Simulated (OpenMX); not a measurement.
# Al (P-1) in OpenMX: convergence with functions added to the quick basis (s p d f)

Aim: find how far functions added to the quick basis (s p d f) must go before the results for Al settle, at PBE. This setting moves, with any that are tied to it; all else stays.

Program: OpenMX 3.8.5. These are calculated values, not measurements. Logs are shortened: lines on timing, memory, paths and dates and some standing lists are left out, and cuts for length are marked.

### 1 The cell of the first run

The typed cell holds 2 atoms: a = 2.812 Å, b = 2.812 Å, c = 4.867 Å, α = 90.00°, β = 90.00°, γ = 120.00°.

This isn't the form of Al at room conditions, which is fcc.

The cell isn't the ideal one: atoms moved at random, drawn with an rms of 0.15 Å.

### 2 With functions added to the quick basis (s p d f) -1 -1 0 0

Contents of Al.dat:

```
System.CurrrentDirectory             ./
System.Name                          Al
DATA.PATH                            ./DFT_DATA13
level.of.stdout                      1
level.of.fileout                     1
Species.Number                       1
<Definition.of.Atomic.Species
  Al  Al7.0-s1d1             Al_PBE13
Definition.of.Atomic.Species>

Atoms.Number                         2
Atoms.SpeciesAndCoordinates.Unit     AU
<Atoms.SpeciesAndCoordinates
    1  Al    0.0660227348    3.4603433204    2.4911766770   1.500  1.500
    2  Al    2.6990396887    1.4246956303    6.8605674693   1.500  1.500
Atoms.SpeciesAndCoordinates>

Atoms.UnitVectors.Unit               AU
<Atoms.UnitVectors
     5.3147703521    0.0000000000    0.0000000000
    -2.6573851759    4.6027261402    0.0000000000
     0.0000000000    0.0000000000    9.1970135896
Atoms.UnitVectors>

scf.XcType                           GGA-PBE
scf.SpinPolarization                 off
scf.ElectronicTemperature            580.226
scf.energycutoff                     300.0
scf.maxIter                          100
scf.EigenvalueSolver                 band
scf.Kgrid                            9 9 5
scf.Mixing.Type                      rmm-diisk
scf.Init.Mixing.Weight               0.05
scf.Min.Mixing.Weight                0.001
scf.Max.Mixing.Weight                0.3
scf.Mixing.History                   25
scf.Mixing.StartPulay                8
scf.criterion                        1.0e-8
scf.stress.tensor                    on
MD.Type                              nomd
```

Potentials or basis: OpenMX 2013 PBE set, Al7.0-s1d1, grid cutoff 300 Ry.

The run is started by

```sh
openmx Al.dat -nt 1 > Al.std
```

Al.out:

```text
Required cutoff energy (Ryd) for 3D-grids = 300.0000
      Used cutoff energy (Ryd) for 3D-grids = 291.1719, 291.1719, 291.7065
  Num. of grids of a-, b-, and c-axes = 25, 25, 50

  Num.Grid1.    25
  Num.Grid2.    25
  Num.Grid3.    50

  Cell_Volume =    224.981323482075 (Bohr^3)
  GridVol     =      0.007199402351 (Bohr^3)
  Cell vectors (bohr) of the grid cell (gtv)
    gtv_a =  0.212590814084,  0.000000000000,  0.000000000000
    gtv_b = -0.106295407036,  0.184109045608,  0.000000000000
    gtv_c =  0.000000000000,  0.000000000000,  0.183940271792
    |gtv_a| =  0.212590814084
    |gtv_b| =  0.212590814081
    |gtv_c| =  0.183940271792

***********************************************************

***********************************************************
                  SCF history at MD= 1
***********************************************************

   SCF=   1  NormRD=  1.000000000000  Uele= -1.589025722475
   SCF=   2  NormRD=  0.175698571944  Uele= -1.589256686657
   SCF=   3  NormRD=  0.167686299796  Uele= -1.589451114210
   SCF=   4  NormRD=  0.123230276466  Uele= -1.590448434459
   SCF=   5  NormRD=  0.090601546727  Uele= -1.591131509004
   SCF=   6  NormRD=  0.066638387622  Uele= -1.591613899356
   SCF=   7  NormRD=  0.049029724441  Uele= -1.591961854597
   SCF=   8  NormRD=  0.036084538960  Uele= -1.592216496965
   SCF=   9  NormRD=  0.000758059975  Uele= -1.592946394019
   SCF=  10  NormRD=  0.000402299899  Uele= -1.592947098200
   SCF=  11  NormRD=  0.000007785685  Uele= -1.592961748578
   SCF=  12  NormRD=  0.000000642123  Uele= -1.592961840088
   SCF=  13  NormRD=  0.000000037789  Uele= -1.592961849518

***********************************************************
        Total energy (Hartree) at MD = 1
***********************************************************

  Uele.         -1.592961849518

  Ukin.          2.273844054450
  UH0.         -90.203531677080
  UH1.           0.001788335278
  Una.          -2.513773318782
  Unl.           0.819953271647
  Uxc0.         -1.111012026795
  Uxc1.         -1.111012026795
  Ucore.        87.605683062260
  Uhub.          0.000000000000
  Ucs.           0.000000000000
  Uzs.           0.000000000000
  Uzo.           0.000000000000
  Uef.           0.000000000000
  UvdW           0.000000000000
  Utot.         -4.238060325817

  Note:
[... 19 lines left out ...]
  (see also PRB 72, 045121(2005) for the energy contributions)

  Chemical potential (Hartree)      -0.042566522528

***********************************************************
           Eigenvalues (Hartree) of SCF KS-eq.
***********************************************************

   Chemical Potential (Hatree) =  -0.04256652252840
   Number of States            =   5.99999999999998
   Eigenvalues
              Up-spin           Down-spin

   kloop=0
   k1=  -0.44444 k2=  -0.44445 k3=  -0.40000

    1   -0.29859029154422  -0.29859029154422
    2   -0.26208366978739  -0.26208366978739
    3   -0.04588278323459  -0.04588278323459
    4    0.03342239079784   0.03342239079784
    5    0.08003196287285   0.08003196287285
    6    0.11490638565669   0.11490638565669
    7    0.34416010800436   0.34416010800436
    8    0.36892412217507   0.36892412217507
    9    0.41534282899287   0.41534282899287
   10    0.47611374972989   0.47611374972989
   11    0.55944458778453   0.55944458778453
   12    0.67572257209482   0.67572257209482

   kloop=1
   k1=  -0.44444 k2=  -0.44445 k3=  -0.20000

    1   -0.32745323017630  -0.32745323017630
    2   -0.23505424351770  -0.23505424351770
    3   -0.08405222084325  -0.08405222084325
    4   -0.00450441582260  -0.00450441582260
    5    0.13441460635296   0.13441460635296
    6    0.19295334386792   0.19295334386792
    7    0.23153091850752   0.23153091850752
    8    0.26843084968565   0.26843084968565
    9    0.39339666989147   0.39339666989147
   10    0.53860970950664   0.53860970950664
   11    0.62879050085278   0.62879050085278
   12    0.74561600579234   0.74561600579234

   [... 200 further k-points ...]

   kloop=202
   k1=   0.00000 k2=  -0.00000 k3=   0.00000

    1   -0.57992979923760  -0.57992979923760
    2   -0.36135538292003  -0.36135538292003
    3    0.22845671934781   0.22845671934781
    4    0.26800050283991   0.26800050283991
    5    0.29467045406697   0.29467045406697
    6    0.31814197361088   0.31814197361088
    7    0.36983368222719   0.36983368222719
    8    0.43086812702745   0.43086812702745
    9    0.44409885157335   0.44409885157335
   10    0.49957470646470   0.49957470646470
   11    0.55961077744022   0.55961077744022
   12    0.69309397363041   0.69309397363041

***********************************************************
                   Mulliken populations
***********************************************************

  Total spin moment (muB)   0.000000000

                    Up spin      Down spin     Sum           Diff
      1   Al      1.500000000  1.500000000   3.000000000   0.000000000
      2   Al      1.500000000  1.500000000   3.000000000   0.000000000

 Sum of MulP: up   =     3.00000 down          =     3.00000
              total=     6.00000 ideal(neutral)=     6.00000

  Decomposed Mulliken populations

    1   Al          Up spin      Down spin     Sum           Diff
            multiple
  s           0    0.834297131  0.834297131   1.668594262   0.000000000
   sum over m      0.834297131  0.834297131   1.668594262   0.000000000
   sum over m+mul  0.834297131  0.834297131   1.668594262   0.000000000
  d3z^2-r^2   0    0.118236714  0.118236714   0.236473428   0.000000000
  dx^2-y^2    0    0.132751887  0.132751887   0.265503774   0.000000000
  dxy         0    0.136509236  0.136509236   0.273018472   0.000000000
  dxz         0    0.145581536  0.145581536   0.291163072   0.000000000
  dyz         0    0.132623496  0.132623496   0.265246992   0.000000000
   sum over m      0.665702869  0.665702869   1.331405738   0.000000000
   sum over m+mul  0.665702869  0.665702869   1.331405738   0.000000000

    2   Al          Up spin      Down spin     Sum           Diff
            multiple
  s           0    0.834297131  0.834297131   1.668594262   0.000000000
   sum over m      0.834297131  0.834297131   1.668594262   0.000000000
   sum over m+mul  0.834297131  0.834297131   1.668594262   0.000000000
  d3z^2-r^2   0    0.118236714  0.118236714   0.236473428   0.000000000
  dx^2-y^2    0    0.132751887  0.132751887   0.265503774   0.000000000
  dxy         0    0.136509236  0.136509236   0.273018472   0.000000000
  dxz         0    0.145581536  0.145581536   0.291163072   0.000000000
  dyz         0    0.132623496  0.132623496   0.265246992   0.000000000
   sum over m      0.665702869  0.665702869   1.331405738   0.000000000
   sum over m+mul  0.665702869  0.665702869   1.331405738   0.000000000

***********************************************************
       xyz-coordinates (Ang) and forces (Hartree/Bohr)
***********************************************************

<coordinates.forces
  2
    1    Al     0.03494   1.83113   1.31827  -0.000084278880 -0.009705456473 -0.009906575897
    2    Al     1.42827   0.75392   3.63046   0.000084278880  0.009705456473  0.009906575897
coordinates.forces>

***********************************************************
       Fractional coordinates of the final structure
***********************************************************

     1     Al     0.38832399999988   0.75180300000418   0.27086800000133
     2     Al     0.66260399998824   0.30953299998815   0.74595600000613
```

Al.std:

```text
*******************************************************
 Welcome to OpenMX   Ver. 3.8.5
 Copyright (C), 2002-2014, T. Ozaki
 OpenMX comes with ABSOLUTELY NO WARRANTY.
 This is free software, and you are welcome to
 redistribute it under the constitution of the GNU-GPL.
*******************************************************
[... 210 lines left out ...]
  Uzs   =       0.000000000000
  Uzo   =       0.000000000000
  Uef   =       0.000000000000
  UvdW  =       0.000000000000
  Utot  =      -4.238060325817

*******************************************************
             MD or geometry opt. at MD = 1
*******************************************************

outputting data on grids to files...

The calculation was normally finished.
```

Run time: 16 s. Hardware: 1 thread of Arm Neoverse V1, shared host; peak memory 0.28 GiB.

What came out:

| Property | Result |
| --- | --- |
| Free energy | -115.3296 eV |
| Pressure | -37.7 GPa |
| Largest force | 0.713 eV/Å |
| Band gap on the k mesh | none (metal or under the smearing width) |

### 3 With functions added to the quick basis (s p d f) 0 0 0 0

Edit Al.dat of step 2 so:

```diff
@@ -7,3 +7,3 @@
 <Definition.of.Atomic.Species
-  Al  Al7.0-s1d1             Al_PBE13
+  Al  Al7.0-s2p1d1           Al_PBE13
 Definition.of.Atomic.Species>
```

Potentials or basis: OpenMX 2013 PBE set, Al7.0-s2p1d1, grid cutoff 300 Ry.

The run is started by

```sh
openmx Al.dat -nt 1 > Al.std
```

Wall time 25 s (1 thread of Arm Neoverse V1, shared host); peak memory 0.31 GiB.

What came out:

```
Free energy            : -127.1571 eV
Pressure               : 1.0 GPa
Largest force          : 0.662 eV/Å
Band gap on the k mesh : none (metal or under the smearing width)
```

### 4 With functions added to the quick basis (s p d f) 1 0 0 0

Edit Al.dat of step 3 so:

```diff
@@ -7,3 +7,3 @@
 <Definition.of.Atomic.Species
-  Al  Al7.0-s2p1d1           Al_PBE13
+  Al  Al7.0-s3p1d1           Al_PBE13
 Definition.of.Atomic.Species>
```

Potentials or basis: OpenMX 2013 PBE set, Al7.0-s3p1d1, grid cutoff 300 Ry.

The run is started by

```sh
openmx Al.dat -nt 1 > Al.std
```

Run time: 29 s. Hardware: 1 thread of Arm Neoverse V1, shared host; peak memory 0.32 GiB.

Results:

| Item | Value |
| --- | --- |
| Free energy | -127.1841 eV |
| Pressure | 1.0 GPa |
| Largest force | 0.670 eV/Å |
| Band gap on the k mesh | none (metal or under the smearing width) |

### 5 With functions added to the quick basis (s p d f) 1 0 1 0

Edit Al.dat of step 4 so:

```diff
@@ -7,3 +7,3 @@
 <Definition.of.Atomic.Species
-  Al  Al7.0-s3p1d1           Al_PBE13
+  Al  Al7.0-s3p1d2           Al_PBE13
 Definition.of.Atomic.Species>
```

Potentials or basis: OpenMX 2013 PBE set, Al7.0-s3p1d2, grid cutoff 300 Ry.

The run is started by

```sh
openmx Al.dat -nt 1 > Al.std
```

It took 44 s on 1 thread of Arm Neoverse V1, shared host; peak memory 0.43 GiB.

Results:

```yaml
Free_energy: -127.2201 eV
Pressure: 1.0 GPa
Largest_force: 0.663 eV/Å
Band_gap_on_the_k_mesh: none (metal or under the smearing width)
```

### 6 With functions added to the quick basis (s p d f) 1 1 1 0

Edit Al.dat of step 5 so:

```diff
@@ -7,3 +7,3 @@
 <Definition.of.Atomic.Species
-  Al  Al7.0-s3p1d2           Al_PBE13
+  Al  Al7.0-s3p2d2           Al_PBE13
 Definition.of.Atomic.Species>
```

Potentials or basis: OpenMX 2013 PBE set, Al7.0-s3p2d2, grid cutoff 300 Ry.

The run is started by

```sh
openmx Al.dat -nt 1 > Al.std
```

It took 57 s on 1 thread of Arm Neoverse V1, shared host; peak memory 0.47 GiB.

Results:

| Quantity | Value |
| --- | --- |
| Free energy | -127.2999 eV |
| Pressure | 0.3 GPa |
| Largest force | 0.641 eV/Å |
| Band gap on the k mesh | none (metal or under the smearing width) |

### 7 With functions added to the quick basis (s p d f) 1 1 1 1

Edit Al.dat of step 6 so:

```diff
@@ -7,3 +7,3 @@
 <Definition.of.Atomic.Species
-  Al  Al7.0-s3p2d2           Al_PBE13
+  Al  Al7.0-s3p2d2f1         Al_PBE13
 Definition.of.Atomic.Species>
```

Potentials or basis: OpenMX 2013 PBE set, Al7.0-s3p2d2f1, grid cutoff 300 Ry.

The run is started by

```sh
openmx Al.dat -nt 1 > Al.std
```

Wall time 1.7 min (1 thread of Arm Neoverse V1, shared host); peak memory 0.6 GiB.

What came out:

| Quantity | Value |
| --- | --- |
| Free energy | -127.3314 eV |
| Pressure | 0.1 GPa |
| Largest force | 0.639 eV/Å |
| Band gap on the k mesh | none (metal or under the smearing width) |

### 8 With functions added to the quick basis (s p d f) 2 1 2 1

Edit Al.dat of step 7 so:

```diff
@@ -7,3 +7,3 @@
 <Definition.of.Atomic.Species
-  Al  Al7.0-s3p2d2f1         Al_PBE13
+  Al  Al7.0-s4p2d3f1         Al_PBE13
 Definition.of.Atomic.Species>
```

Potentials or basis: OpenMX 2013 PBE set, Al7.0-s4p2d3f1, grid cutoff 300 Ry.

The run is started by

```sh
openmx Al.dat -nt 1 > Al.std
```

Wall time 2.5 min (1 thread of Arm Neoverse V1, shared host); peak memory 0.69 GiB.

Results:

```
Free energy            : -127.3434 eV
Pressure               : 0.2 GPa
Largest force          : 0.637 eV/Å
Band gap on the k mesh : none (metal or under the smearing width)
```

### 9 With functions added to the quick basis (s p d f) 2 2 2 2

Edit Al.dat of step 8 so:

```diff
@@ -7,3 +7,3 @@
 <Definition.of.Atomic.Species
-  Al  Al7.0-s4p2d3f1         Al_PBE13
+  Al  Al7.0-s4p3d3f2         Al_PBE13
 Definition.of.Atomic.Species>
```

Potentials or basis: OpenMX 2013 PBE set, Al7.0-s4p3d3f2, grid cutoff 300 Ry.

The run is started by

```sh
openmx Al.dat -nt 1 > Al.std
```

Wall time 4 min (1 thread of Arm Neoverse V1, shared host); peak memory 0.85 GiB.

Results (log left out):

```
Free energy            : -127.3723 eV
Pressure               : 0.3 GPa
Largest force          : 0.632 eV/Å
Band gap on the k mesh : none (metal or under the smearing width)
```

### 10 Result

| functions added to the quick basis (s p d f) | energy less the tightest run, at zero smearing (meV/atom) | pressure (GPa) | largest force (eV/Å) | SCF cycles | CPU time (s) | peak memory (GiB) |
| --- | --- | --- | --- | --- | --- | --- |
| -1 -1 0 0 | 6021.86 | -37.70 | 0.713 | 13 | 16 | 0.28 |
| 0 0 0 0 | 107.58 | 0.97 | 0.662 | 13 | 25 | 0.31 |
| 1 0 0 0 | 94.08 | 1.05 | 0.670 | 13 | 29 | 0.32 |
| 1 0 1 0 | 76.07 | 0.97 | 0.663 | 13 | 44 | 0.43 |
| 1 1 1 0 | 36.18 | 0.32 | 0.641 | 13 | 57 | 0.47 |
| 1 1 1 1 | 20.42 | 0.08 | 0.639 | 14 | 100 | 0.6 |
| 2 1 2 1 | 14.44 | 0.21 | 0.637 | 14 | 150 | 0.69 |
| 2 2 2 2 | 0.00 | 0.25 | 0.632 | 13 | 240 | 0.85 |

Against the tightest run, the pressure stays within 0.1 GPa from 2 1 2 1 on. Not settled before the last step: the energy (to 1 meV/atom), the largest force (to 0.005 eV/Å). The tightest run that finished is the yardstick and may itself not be fully converged.

Caveats: the basis of atomic orbitals isn't converged, which shifts pressures, moduli and gaps.
